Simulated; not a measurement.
YbP:

```
Yb P
1.0
     0.00000    2.77575    2.77575
     2.77575    0.00000    2.77575
     2.77575    2.77575    0.00000
Yb P
1 1
Direct
  0.50000 0.50000 0.50000
  0.00000 0.00000 0.00000
```

Base run:

```yaml
Program: an electronic-structure code
Functional: PBEsol
Potentials_or_basis: built-in PAW
Cutoff: 420 eV
Density_cutoff: 1680 eV
k_mesh: 8 × 8 × 8
Occupations: fermi-dirac, width 0.05 eV
Spin: collinear spin, ferromagnetic start
Starting_moments: "[1.0, 0.0] μB"
Hubbard_terms: Yb f U = 4 eV
```

Its results: band gap on the k mesh none (metal or under the smearing width); pressure 0.9 GPa; net moment 0.00 μB per cell.

Problem. The run is repeated on the same cell with these changes: hubbard terms from Yb f U = 4 eV to Yb f U = 2 eV. What comes out?

Solution. Band gap on the k mesh none (metal or under the smearing width); pressure -0.3 GPa; net moment 0.00 μB per cell.

Caveats: the magnetic or orbital state may not be the lowest; spin-orbit coupling is left out, which moves the levels of the heavy elements; the PAW data sets come from PBE, with cores solved anew for the run's functional, which leaves a small shift of forces and pressure; the density of states is complete only up to the lowest level of the last band computed.

Not every run made on this cell is shown here.

Run times: of two timed runs behind this (inputs of 2 atoms), the shorter needed 34 s of wall time and the longer 47 s, on 2 threads of Arm Neoverse V1. Launch command: `dft run input.yaml --threads 2 --pin off --max-ram 5632MiB --backend cpu --events-out ev --progress --plain --runs-dir out`. The hosts were shared, and the program was a development build.
